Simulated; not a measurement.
Set up this calculation, as the native input.

```yaml
Task: band structure
Functional: PBEsol
Potentials_or_basis: built-in PAW
Cutoff: "420 eV (not typed: the program's choice for these potentials)"
k_mesh: 6 × 6 × 5
Occupations: fermi-dirac, width 0.05 eV
Spin: no spin polarisation
Path: "[[\"G\", \"M\", \"K\", \"G\", \"A\", \"L\", \"H\", \"A\"], [\"L\", \"M\"], [\"K\", \"H\"]]"
Points_for_each_segment_of_the_path: 10
```

SiO2:

```xyz
9
Lattice="4.9150 0.0000 0.0000 -2.4575 4.2565 0.0000 0.0000 0.0000 5.4313" Properties=species:S:1:pos:R:3 pbc="T T T"
Si    2.3047    0.0000    1.8104
Si   -1.1523    1.9959    3.6209
Si    1.3051    2.2606    0.0000
O     2.7648    2.4969    4.7892
O     3.2374    0.6137    2.9788
O     1.3702    1.1459    1.1683
O    -1.0873    3.1105    2.4525
O     0.7800    3.6428    0.6421
O     0.3073    1.7596    4.2630
```

The cell comes from a database or a generator and needn't be the stable form of this composition.

The input as run:

input.yaml

```yaml
crystal:
  lattice:
    - [4.9149661767, 0.0, 0.0]
    - [-2.4574830884, 4.2564855678, 0.0]
    - [0.0, 0.0, 5.43130114]
  atoms:
    - { symbol: Si, position: [0.46891141, 0.0, 0.3333333333] }
    - { symbol: Si, position: [0.0, 0.46891141, 0.6666666667] }
    - { symbol: Si, position: [0.53108859, 0.53108859, 0.0] }
    - { symbol: O, position: [0.85582882, 0.58660571, 0.8817756867] }
    - { symbol: O, position: [0.73077689, 0.14417118, 0.5484423533] }
    - { symbol: O, position: [0.41339429, 0.26922311, 0.21510902] }
    - { symbol: O, position: [0.14417118, 0.73077689, 0.4515576467] }
    - { symbol: O, position: [0.58660571, 0.85582882, 0.1182243133] }
    - { symbol: O, position: [0.26922311, 0.41339429, 0.78489098] }
hamiltonian:
  xc: pbesol
  pseudopotentials: { kind: paw }
kpoints:
  mp_grid: { grid: [6, 6, 5] }
  band_path:
    path:
      - [[0.0, 0.0, 0.0], [0.5, 0.0, 0.0], [0.3333333333, 0.3333333333, 0.0], [0.0, 0.0, 0.0], [0.0, 0.0, 0.5], [0.5, 0.0, 0.5], [0.3333333333, 0.3333333333, 0.5], [0.0, 0.0, 0.5]]
      - [[0.5, 0.0, 0.5], [0.5, 0.0, 0.0]]
      - [[0.3333333333, 0.3333333333, 0.0], [0.3333333333, 0.3333333333, 0.5]]
    npoints: 10
scf:
  occupations: { method: fermi_dirac, width: 0.05 }
  n_extra_bands: 22
output:
  forces: true
  stress: true
  eigenvalues: true
  fatbands: false
```

Potentials or basis: built-in PAW.

The run is started by

```sh
$ dft run input.yaml --threads 4 --pin off --max-ram 11264MiB --backend cpu --events-out ev --progress --plain --runs-dir out
```

It gave:

```
Pressure                : 2.6 GPa
Largest force           : 0.180 eV/Å
Band gap on the k mesh  : 5.83 eV, indirect (least direct gap 6.13 eV)
Band gap along the path : 5.83 eV, indirect (least direct gap 6.11 eV)
```

Caveat: the pressure holds a Pulay correction of +0.6 GPa for the finite cutoff; the PAW data sets come from PBE, with cores solved anew for the run's functional, which leaves a small shift of forces and pressure.

Wall time 13 s on 4 threads of Arm Neoverse V1, with other jobs on the host, peak memory 0.53 GiB.
